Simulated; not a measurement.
**GeAs: equation of state**

Aim: scale the cell of GeAs up and down at fixed shape and fractional positions, and get the equilibrium volume and bulk modulus with LAPW and PAW.

Computed with an electronic-structure code (DFT PBE, scalar-relativistic, unless a step's input says otherwise).

3 further runs of the same task are left out: 3 that didn't finish.

## (1) The starting structure

The structure is tetragonal, space group I4mm (No. 107). The conventional cell has a = 3.715 Å, b = 3.715 Å, c = 5.832 Å, α = 90.00°, β = 90.00°, γ = 90.00°. Around Ge (site symmetry 4mm) lie 5 As at 2.41 to 2.67 Å. Around As (site symmetry 4mm) lie 5 Ge at 2.41 to 2.67 Å.

As a file:

```
CELL_PARAMETERS angstrom
-1.85750 1.85750 2.91600
1.85750 -1.85750 2.91600
1.85750 1.85750 -2.91600
ATOMIC_POSITIONS crystal
Ge 0.00000 0.00000 0.00000
As 0.41400 0.41400 0.00000
```

Structure: COD 1528444, as refined from experiment and not relaxed.

Atoms are numbered in the order of the input: Ge1, As2.

## (2) Volume × 0.95, LAPW

Contents of input.yaml:

```yaml
crystal:
  lattice:
    - [-1.8260108659, 1.8260108659, 2.8665667214]
    - [1.8260108659, -1.8260108659, 2.8665667214]
    - [1.8260108659, 1.8260108659, -2.8665667214]
  atoms:
    - { symbol: Ge, position: [0.0, 0.0, 0.0] }
    - { symbol: As, position: [0.414, 0.414, 0.0] }
kpoints:
  mp_grid: { grid: [13, 13, 15] }
scf:
  occupations: { method: fermi_dirac, width: 0.05 }
hamiltonian:
  xc: pbe
  pseudopotentials: { kind: all_electron, lapw: { basis_error: 0.001 } }
output:
  forces: true
  stress: true
  eigenvalues: true
```

What it wrote, shortened:

```text
Warning: crystal.symmetry: narrowed to the stabiliser of the k-point mesh — unitary ops 8 → 2; excluded 6 operations that carry a point of the 13×13×15 mesh (shift [0, 0, 0]) off the mesh (the run samples exactly the mesh kpoints.mp_grid names, as under crystal.symmetry.detect: false, and [...]
LAPW: plane waves up to 9.431 Å⁻¹, error target 1.0e-3 eV per atom; small_component_spin mean_spin; Ge in spheres of 1.192 Å, 22 of its electrons in bands, Dirac shells []; As in spheres of 1.182 Å, 23 of its electrons in bands, Dirac shells []
[...]
Pseudopotentials: kind: all_electron
Pseudopotential: Ge, LAPW, valence charge 22, Koelling and Harmon's equation, gaussian nucleus
Pseudopotential: As, LAPW, valence charge 23, Koelling and Harmon's equation, gaussian nucleus
Functional definition: PBE
[...]
Crystal: 2 atoms, lattice volume = 38.232 Å³
Basis set: ecut = 338.8754100413852 eV, 557 PW (Γ), exchange–correlation at level 2
Bands: 27, of which v1, the nominal top of the filled ones, is band 23 counted from 1 (22 counted from 0)
Symmetry: 2 space group operations
k-points: 686 of 2535 (time reversal used)
[...]
SCF iter   1: F=—  HF=-118640.041699 eV  |F-HF|=—  |Δ(HF+E_count)|=         —  Δρ=2.28e-2  dr2=1.85e-1  ethr=4.09e-4  ⟨swp⟩=2.8  Hψ=114808  notcnv=0
[...]
the basis was enlarged: its passes take 58.7 KiB over the memory plan, 1 of 1 planned eigensolver slots
[...]
SCF iter   9: F=-118640.013853 eV  HF=-118640.013853 eV  |F-HF|=4.60e-9  |Δ(HF+E_count)|=   5.91e-8  Δρ=1.43e-5  dr2=8.31e-8  ethr=1.57e-9  ⟨swp⟩=3.0  Hψ=53679  notcnv=0
[...]
SCF converged after 9 iterations
Free energy (F): -118640.013853 eV
[...]
E sigma→0 (E₀):  -118640.012026 eV
Entropy (-TS):   -0.003653 eV (-1.827 meV/atom)
Fermi energy:    12.677358 eV
[...]
--- Forces (eV/Å), atoms counted from 1 ---
  atom   1  Ge    -0.00412067    -0.00412067    -0.91226847
  atom   2  As     0.00412065     0.00412065     0.91227145
[...]
--- Stress (GPa, compression-positive) ---
        5.690318      -0.104075      -0.029113
       -0.104075       5.690318      -0.029113
       -0.029113      -0.029113      13.953844
  P = ⅓ Tr σ = 8.4448 GPa (84.448 kbar)
--- Band table (eV; the first three rows and the last of 686) ---
[...]
```

Wall time 3 min (1 thread, shared host).

Read from it: pressure 8.44 GPa; no gap; largest force 0.912 eV/Å.

## (3) Volume × 0.95, PAW

input.yaml, as its differences from that of step 2:

```diff
@@ -14,3 +14,3 @@
   xc: pbe
-  pseudopotentials: { kind: all_electron, lapw: { basis_error: 0.001 } }
+  pseudopotentials: { kind: paw }
 output:
@@ -19 +19,2 @@
   eigenvalues: true
+  efg: { contact_densities: true }
```

What it wrote, shortened:

```text
Warning: crystal.symmetry: narrowed to the stabiliser of the k-point mesh — unitary ops 8 → 2; excluded 6 operations that carry a point of the 13×13×15 mesh (shift [0, 0, 0]) off the mesh (the run samples exactly the mesh kpoints.mp_grid names, as under crystal.symmetry.detect: false, and [...]
Pseudopotentials: kind: paw
Pseudopotential: Ge, paw, valence charge 14, recommended cutoff 420 eV (normal)
Pseudopotential: As, paw, valence charge 15, recommended cutoff 420 eV (normal)
Functional definition: PBE
[...]
Crystal: 2 atoms, lattice volume = 38.232 Å³
Basis set: ecut = 420 eV, 749 PW (Γ), exchange–correlation on 54×54×54 points (8 copies of the dense FFT grid, shifted against one another)
Bands: 19, of which v1, the nominal top of the filled ones, is band 15 counted from 1 (14 counted from 0)
Symmetry: 2 space group operations
k-points: 686 of 2535 (time reversal used)
[...]
E sigma→0 (E₀):  -9150.898322 eV
Entropy (-TS):   -0.003654 eV (-1.827 meV/atom)
Fermi energy:    11.478310 eV
[...]
--- Forces (eV/Å), atoms counted from 1 ---
  atom   1  Ge    -0.00412176    -0.00412176    -0.91442694
  atom   2  As     0.00412125     0.00412125     0.91442442
[...]
--- Stress (GPa, compression-positive) ---
        5.667441      -0.104449      -0.029075
       -0.104449       5.667441      -0.029075
       -0.029075      -0.029075      13.957507
  P = ⅓ Tr σ = 8.4308 GPa (84.308 kbar)
--- PAW observables at the nuclei: V_zz in 10²¹ V/m², potentials from the cell's mean, atoms counted from 1 ---
  atom   1  Ge V_zz =    -6.152231   η = 0.0215   by run symmetry: allowed
            electrostatic potential = -4324.186670 V   contact ρ = 210270.421164 e/Å³
  atom   2  As V_zz =    -5.910519   η = 0.0390   by run symmetry: allowed
            electrostatic potential = -4517.270341 V   contact ρ = 235507.746776 e/Å³
--- Band table (eV; the first three rows and the last of 686) ---
  k-point 0: bands = ["-24.2728", "-24.2691", "-24.2594", "-24.2526", "-24.2520", "-13.2651", "-13.2635", "-13.2632", "-13.2450", "-13.2447", "-3.0457", "9.3410", "10.4420", "10.4432", "10.4842", "15.5981", "15.8869", "15.8875", "17.4690"]
[...]
```

Wall time 24 s (1 thread, shared host).

This run gives: pressure 8.43 GPa; no gap; largest force 0.914 eV/Å; Vzz Ge1 -6.2, As2 -5.9 (10²¹ V/m²).

## (4) Volume × 0.975, LAPW

Contents of input.yaml:

```yaml
crystal:
  lattice:
    - [-1.8418900183, 1.8418900183, 2.8914946398]
    - [1.8418900183, -1.8418900183, 2.8914946398]
    - [1.8418900183, 1.8418900183, -2.8914946398]
  atoms:
    - { symbol: Ge, position: [0.0, 0.0, 0.0] }
    - { symbol: As, position: [0.414, 0.414, 0.0] }
kpoints:
  mp_grid: { grid: [13, 13, 15] }
scf:
  occupations: { method: fermi_dirac, width: 0.05 }
hamiltonian:
  xc: pbe
  pseudopotentials: { kind: all_electron, lapw: { basis_error: 0.001 } }
output:
  forces: true
  stress: true
  eigenvalues: true
```

What it wrote, shortened:

```text
Warning: crystal.symmetry: narrowed to the stabiliser of the k-point mesh — unitary ops 8 → 2; excluded 6 operations that carry a point of the 13×13×15 mesh (shift [0, 0, 0]) off the mesh (the run samples exactly the mesh kpoints.mp_grid names, as under crystal.symmetry.detect: false, and [...]
LAPW: plane waves up to 9.328 Å⁻¹, error target 1.0e-3 eV per atom; small_component_spin mean_spin; Ge in spheres of 1.202 Å, 22 of its electrons in bands, Dirac shells []; As in spheres of 1.192 Å, 23 of its electrons in bands, Dirac shells []
[...]
Pseudopotentials: kind: all_electron
Pseudopotential: Ge, LAPW, valence charge 22, Koelling and Harmon's equation, gaussian nucleus
Pseudopotential: As, LAPW, valence charge 23, Koelling and Harmon's equation, gaussian nucleus
Functional definition: PBE
[...]
Crystal: 2 atoms, lattice volume = 39.238 Å³
Basis set: ecut = 331.50882164322076 eV, 549 PW (Γ), exchange–correlation at level 2
Bands: 27, of which v1, the nominal top of the filled ones, is band 23 counted from 1 (22 counted from 0)
Symmetry: 2 space group operations
k-points: 686 of 2535 (time reversal used)
[...]
SCF iter   1: F=—  HF=-118640.085084 eV  |F-HF|=—  |Δ(HF+E_count)|=         —  Δρ=2.20e-2  dr2=1.80e-1  ethr=3.98e-4  ⟨swp⟩=2.8  Hψ=114897  notcnv=0
[...]
the basis was enlarged: its passes take 58.7 KiB over the memory plan, 1 of 1 planned eigensolver slots
[...]
SCF iter   9: F=-118640.058569 eV  HF=-118640.058569 eV  |F-HF|=2.75e-9  |Δ(HF+E_count)|=   5.19e-8  Δρ=1.46e-5  dr2=9.02e-8  ethr=1.75e-9  ⟨swp⟩=3.0  Hψ=53915  notcnv=0
[...]
SCF converged after 9 iterations
Free energy (F): -118640.058569 eV
[...]
E sigma→0 (E₀):  -118640.056636 eV
Entropy (-TS):   -0.003866 eV (-1.933 meV/atom)
Fermi energy:    12.207414 eV
[...]
--- Forces (eV/Å), atoms counted from 1 ---
  atom   1  Ge    -0.00246776    -0.00246776    -0.79089469
  atom   2  As     0.00246774     0.00246774     0.79089683
[...]
--- Stress (GPa, compression-positive) ---
        3.238042      -0.140639      -0.017411
       -0.140639       3.238042      -0.017411
       -0.017411      -0.017411      11.117030
  P = ⅓ Tr σ = 5.8644 GPa (58.644 kbar)
--- Band table (eV; the first three rows and the last of 686) ---
[...]
```

Run time: 1.8 min. Hardware: 1 thread, shared host.

Result: pressure 5.86 GPa; no gap; largest force 0.791 eV/Å.

## (5) Volume × 0.975, PAW

input.yaml, as its differences from that of step 4:

```diff
@@ -14,3 +14,3 @@
   xc: pbe
-  pseudopotentials: { kind: all_electron, lapw: { basis_error: 0.001 } }
+  pseudopotentials: { kind: paw }
 output:
@@ -19 +19,2 @@
   eigenvalues: true
+  efg: { contact_densities: true }
```

What it wrote, shortened:

```text
Warning: crystal.symmetry: narrowed to the stabiliser of the k-point mesh — unitary ops 8 → 2; excluded 6 operations that carry a point of the 13×13×15 mesh (shift [0, 0, 0]) off the mesh (the run samples exactly the mesh kpoints.mp_grid names, as under crystal.symmetry.detect: false, and [...]
Pseudopotentials: kind: paw
Pseudopotential: Ge, paw, valence charge 14, recommended cutoff 420 eV (normal)
Pseudopotential: As, paw, valence charge 15, recommended cutoff 420 eV (normal)
Functional definition: PBE
[...]
Crystal: 2 atoms, lattice volume = 39.238 Å³
Basis set: ecut = 420 eV, 789 PW (Γ), exchange–correlation on 54×54×54 points (8 copies of the dense FFT grid, shifted against one another)
Bands: 19, of which v1, the nominal top of the filled ones, is band 15 counted from 1 (14 counted from 0)
Symmetry: 2 space group operations
k-points: 686 of 2535 (time reversal used)
[...]
E sigma→0 (E₀):  -9150.942867 eV
Entropy (-TS):   -0.003866 eV (-1.933 meV/atom)
Fermi energy:    11.039336 eV
[...]
--- Forces (eV/Å), atoms counted from 1 ---
  atom   1  Ge    -0.00247235    -0.00247235    -0.79269525
  atom   2  As     0.00247195     0.00247195     0.79269342
[...]
--- Stress (GPa, compression-positive) ---
        3.215798      -0.140945      -0.017415
       -0.140945       3.215798      -0.017415
       -0.017415      -0.017415      11.117372
  P = ⅓ Tr σ = 5.8497 GPa (58.497 kbar)
--- PAW observables at the nuclei: V_zz in 10²¹ V/m², potentials from the cell's mean, atoms counted from 1 ---
  atom   1  Ge V_zz =    -6.158816   η = 0.0210   by run symmetry: allowed
            electrostatic potential = -4323.736110 V   contact ρ = 210271.452477 e/Å³
  atom   2  As V_zz =    -6.057444   η = 0.0363   by run symmetry: allowed
            electrostatic potential = -4516.828089 V   contact ρ = 235508.693672 e/Å³
--- Band table (eV; the first three rows and the last of 686) ---
  k-point 0: bands = ["-24.6649", "-24.6616", "-24.6491", "-24.6438", "-24.6433", "-13.6657", "-13.6642", "-13.6610", "-13.6449", "-13.6447", "-3.2389", "8.7061", "10.0493", "10.0503", "10.0825", "15.1131", "15.4210", "15.4215", "17.0720"]
[...]
```

Run time: 13 s. Hardware: 1 thread, shared host.

Read from it: pressure 5.85 GPa; no gap; largest force 0.793 eV/Å; Vzz Ge1 -6.2, As2 -6.1 (10²¹ V/m²).

(Part 1 of 2 ends here.)
